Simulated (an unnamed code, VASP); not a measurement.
One calculation of AlPt, two programs

```
Pt Al
1.0
     4.87893    0.00000    0.00000
     0.00000    4.87893    0.00000
     0.00000    0.00000    4.87893
Pt Al
4 4
Cartesian
  4.1224 3.1960 1.6829
  3.1960 1.6829 4.1224
  1.6829 4.1224 3.1960
  0.7565 0.7565 0.7565
  0.7610 1.6785 3.2004
  1.6785 3.2004 0.7610
  3.2004 0.7610 1.6785
  4.1180 4.1180 4.1180
```

The cell is a database's computed one.

Alike in both runs: task single point; functional PBEsol; k mesh 5 × 5 × 5; occupations fermi-dirac, width 0.05 eV; no spin polarisation; Hubbard terms Pt d U = 6 eV.

|  | VASP | unnamed code |
| --- | --- | --- |
| version | VASP 6.6.1 | unnamed code |
| potentials or method | VASP PAW PBE potentials, release 64 (Pt, Al) | unnamed-code PAW |
| plane-wave cutoff (eV) | 520 | 420 |
| valence electrons in the cell | 52 | 84 |

The unnamed code gave:

```
gap on the k mesh at the Fermi level (eV) : none
pressure (GPa)                            : -0.3
rms of the force components (eV/Å)        : 0.007
```

**Question.** Which values does VASP return?

**Answer.** gap on the k mesh at the Fermi level (eV): none; pressure (GPa): -10.9; rms of the force components (eV/Å): 0.048.

The programs project onto different local orbitals, so the same U acts differently. Atom by atom the forces differ by 0.041 eV/Å (rms over components). A gap of «none» marks a metal or a gap that the smearing closes. The two sets of potentials don't hold the same shells in valence.

Caveats: U without spin polarisation on a metal has little footing; the U is typed as a test and isn't derived for this compound; the PAW data sets were made with another functional, which shifts forces and pressure a little (VASP); the PAW data sets come from PBE, with cores solved anew for the run's functional, which leaves a small shift of forces and pressure (unnamed code). The runs have no spin-orbit coupling, so splittings on Pt are missing.

Cost of the runs:

- unnamed code: 2 s of wall time on 4 threads of an Arm Neoverse V2, started by `dft run input.yaml --threads 4 --pin off --max-ram 11264MiB --backend cpu --events-out ev --progress --plain --runs-dir out`.

Each time is that of a single run on a shared host, so it is rough. A run may also have computed things that aren't shown. The unnamed code was a development build.
